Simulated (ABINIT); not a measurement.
Runs of ABINIT 10.8.3 (patched build) on LaSe. The structure is cubic, space group Fm-3m (No. 225). Conventional cell: a = 6.060 Å, b = 6.060 Å, c = 6.060 Å, α = 90.00°, β = 90.00°, γ = 90.00°. Around La (site symmetry m-3m) lie 6 Se at 3.03 Å. Se (site symmetry m-3m) has 6 La at 3.03 Å as nearest neighbours. 

```csv
task,level,potentials or basis,k mesh,cutoff (eV),fine-grid cutoff,mesh quality,gap on the mesh (eV),pressure (GPa)
band structure,BP86,JTH PAW PBE v2.0,8 × 8 × 8,680,1278.94 eV,not flagged,none,2.3
band structure,revPBE,JTH PAW PBE v2.0,8 × 8 × 8,680,1278.94 eV,not flagged,none,3.1
band structure,HCTH407,JTH PAW PBE v2.0,8 × 8 × 8,680,1278.94 eV,not flagged,none,3.7
single point,LDA,JTH PAW LDA v2.0,3 × 3 × 3,680,1278.94 eV,coarse,none,(a)
```

Alike in all rows: no spin polarisation; cell as given; smearing fermi-dirac 0.05 eV.

Fill in the values left out.

(a) -2.4.

Caveats: some runs use coarse meshes; the PAW data sets were made with another functional, which shifts forces and pressure a little (some runs); spin-orbit coupling is left out, which moves the levels of the heavy elements (some runs).

A k mesh can miss the band edges, and the runs leave out spin-orbit coupling on La, Se.

A gap of «none» marks a metal or a gap under the smearing width.

Wall time of the runs with 2 atoms in the input: LDA single point, 7.3 s; BP86 band structure, 2.3 min; revPBE band structure, 2.3 min; HCTH407 band structure, 2.9 min. They ran on one thread of Arm Neoverse V1. Launch command: `abinit run.abi > log 2>&1`. The times give a sense of scale, and aren't a controlled comparison. The hosts were shared, so the times are rough.
